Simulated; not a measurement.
Runs of the program on ZnPt. Symmetry: P4/mmm, No. 123, tetragonal system. The conventional cell has a = 2.864 Å, b = 2.864 Å, c = 3.510 Å, α = 90.00°, β = 90.00°, γ = 90.00°. Around Pt (site symmetry 4/mmm) lie 8 Zn at 2.68 Å and 4 Pt at 2.86 Å. Around Zn (site symmetry 4/mmm) lie 8 Pt at 2.68 Å and 4 Zn at 2.86 Å.

```tsv
task	level	U	cell	cutoff (eV)	target pressure (GPa)	points for each segment of the path	hubbard projectors	double counting	gap on the mesh (eV)	pressure (GPa)	relaxed volume (Å³/atom)
relaxation of cell and atoms	PBEsol	-	relaxed to 20 GPa	420	20	-	-	-	none	20.0	-
band structure	PBE	-	as given	420	-	14	-	-	none	2.6	-
relaxation of cell and atoms	LDA+U	Pt d U = 8 eV	relaxed	420	-	-	ortho-atomic (the default)	fll (the default)	none	0.0	13.59
band structure	revPBE	-	as given	420	-	14	-	-	none	(a)	-
band structure	LDA	-	as given	420	-	14	-	-	none	-10.9	-
relaxation of cell and atoms	PBEsol	-	relaxed to 30 GPa	420	30	-	-	-	none	30.0	-
relaxation of cell and atoms	PBE	-	relaxed	420	-	-	-	-	none	0.0	14.59
band structure	PBEsol	-	as given	420	-	14	-	-	none	(b)	-
band structure	RPBE	-	as given	420	-	14	-	-	none	(c)	-
band structure	r2SCAN	-	as given	500	-	14	-	-	none	-3.2	-
relaxation of cell and atoms	PBEsol	-	relaxed to 10 GPa	420	10	-	-	-	none	10.0	-
band structure	BLYP	-	as given	420	-	14	-	-	none	12.8	-
```

Alike in all rows: potentials or basis built-in PAW; no spin polarisation; k mesh 9 × 9 × 8; smearing fermi-dirac 0.05 eV.

Task: Estimate the missing entries.

Result: (a) 5.6; (b) -5.8; (c) 6.8.

Caveats: the PAW data sets come from PBE, with cores solved anew for the run's functional, which leaves a small shift of forces and pressure (some runs); spin-orbit coupling is left out, which moves the levels of the heavy elements (some runs); the plane-wave basis is chosen anew once the cell has moved, so the energies of steps on either side of that aren't comparable (some runs); U without spin polarisation on a metal has little footing (some runs); the U is typed as a test and isn't derived for this compound (some runs).

A k mesh can miss the band edges, and the runs leave out spin-orbit coupling on Pt.

A gap of «none» marks a metal or a gap under the smearing width.

Cost: 12 timed runs behind this (inputs of 2 atoms) needed 1.9 to 12 s of wall time each (median 4.2 s), on 2 threads of Arm Neoverse V1 or Arm Neoverse V2. Of these: LDA band structure, 1.9 s; RPBE band structure, 2 s; PBEsol band structure, 2.4 s; BLYP band structure, 3 s; r2SCAN band structure, 6.3 s; LDA+U cell relaxation, 12 s. Launch command: `dft run input.yaml --threads 2 --pin off --max-ram 5632MiB --backend cpu --events-out ev --progress --plain --runs-dir out`. The times give a sense of scale, and aren't a controlled comparison. The hosts were shared, so the times are rough. The program was a development build.
